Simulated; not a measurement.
## Random displacements in CdTe

These are results of an electronic-structure code, DFT PBE, scalar-relativistic, plane waves, PAW, not measurements. Cutoff 420 eV, Γ-centred 4×4×4 k-points, Gaussian smearing of 0.05 eV. Spin–orbit coupling is left out, which matters for the heavy elements here. No spin polarisation. Energies are free energies at this smearing, counted from the undisturbed cell; pressure is positive in compression.

Zero of the scan (as given, not relaxed at this level):

```
CELL_PARAMETERS angstrom
6.41000 0.00000 0.00000
0.00000 -6.41000 0.00000
0.00000 0.00000 -6.41000
ATOMIC_POSITIONS crystal
Cd 0.00000 0.50000 0.50000
Cd 0.50000 0.00000 0.50000
Cd 0.50000 0.50000 0.00000
Cd 0.00000 0.00000 0.00000
Te 0.75000 0.75000 0.75000
Te 0.25000 0.25000 0.75000
Te 0.25000 0.75000 0.25000
Te 0.75000 0.25000 0.25000
```

The atoms are displaced (Å, in the unstrained cell):

```tsv
atom	ux	uy	uz
Cd1	0.502	-0.095	0.512
Cd2	-0.360	-0.644	0.020
Cd3	-0.409	0.239	-0.010
Cd4	0.171	0.204	-0.138
Te5	0.270	0.345	0.366
Te6	0.326	-0.532	-0.037
Te7	0.068	-0.018	-0.313
Te8	-0.567	0.502	-0.400
```

Strain (Voigt, engineering shear): (0.0122, -0.0009, -0.0013, 0.0037, -0.0070, 0.0098).

(1) What are the energy change, the stress and the forces?

Answers

(1) ΔE = 2470.4 meV/atom; stress (xx, yy, zz, yz, xz, xy; compression positive) (32.96, 20.00, 36.44, -0.50, 13.31, -16.84) GPa; gap on the mesh 0.12 eV.
```tsv
atom	Fx (eV/Å)	Fy	Fz
Cd1	-9.85	11.17	-6.12
Cd2	-20.52	9.24	-17.24
Cd3	10.21	-8.69	-16.48
Cd4	-1.16	-0.06	1.13
Te5	-0.42	-0.79	-1.38
Te6	-11.61	7.59	13.00
Te7	9.03	-10.51	6.53
Te8	24.32	-7.95	20.54
```

Cost: 1 run of about 0.52 core-minutes, on Intel Xeon 6975P-C (Granite Rapids) (shared hosts).